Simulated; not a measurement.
MnPt (P4/mmm) on spinors, without spin–orbit coupling

```
Mn Pt
1.0
     0.00000    2.83000    3.66000
     2.83000    0.00000    0.00000
     0.00000    2.83000   -3.66000
Mn Pt
2 2
Direct
  0.00000 0.00000 0.00000
  0.50000 0.00000 0.50000
  0.50000 0.50000 0.00000
  0.00000 0.50000 0.50000
```

The source of the geometry is a structure as deposited in COD, repeated to hold the magnetic orders; atoms and cell stay fixed.

Settings: PBE, 7×11×7 k mesh, Fermi–Dirac smearing of 0.05 eV. PAW means the program on its default frozen-core files. Site moments are integrated in spheres about the atoms. Start moments (μB): Mn1 3.7, Mn2 3.7, Pt3 0.4, Pt4 0.4.

The runs use spinors without spin–orbit coupling. In the held states a penalty keeps the direction of every atom that starts with a moment, the untilted ones along z, with sizes free, and the energy is taken at the target. Energies count from the run that starts parallel.

```csv
state,ΔF PAW (meV/atom),"largest moment, PAW (μB)","size of M, PAW (μB/cell)",directions kept
parallel moments on spinors,0.0,?,8.37,yes
Mn2 tilted by 45° from z and held,-3.1,3.71,?,yes
Mn2 tilted by 90° from z and held,-9.5,3.70,5.61,yes
start Mn1↑ Mn2↓ Pt3↑ Pt4↑ on spinors,-24.7,3.70,0.00,no
```

Fill in "size of M, PAW (μB/cell)" for the row "Mn2 tilted by 45° from z and held".

7.58.

Fill in "largest moment, PAW (μB)" for the row "parallel moments on spinors".

3.73.

For the state «Mn2 tilted by 45° from z and held», by PAW: Site moments (μB): Mn1 (0.00, 0.00, 3.70); Mn2 (2.62, 0.00, 2.63); Pt3 (0.00, 0.00, 0.32); Pt4 (0.00, 0.00, 0.32). Cell moment 7.58 μB.

The runs typed with the search for lower states off end where their start leads. Spin–orbit coupling is left out although heavy atoms are present. None of this fixes the real material's magnetic order: only patterns that fit the cell were computed, at zero temperature, with a functional that can overstate moments. Left out because it lost a held moment or its direction: PAW, Mn2 tilted by 135° from z and held.

Timing: 4 timed runs behind this (inputs of 4 atoms) took 47 to 85 s of wall time each, on 2 threads of Intel Xeon Platinum 8488C (Sapphire Rapids). Launch command: `dft run input.yaml --threads 2 --pin off --max-ram 6144MiB --backend cpu --events-out ev --progress --plain --runs-dir out`. The hosts were shared, and the program was a development build.
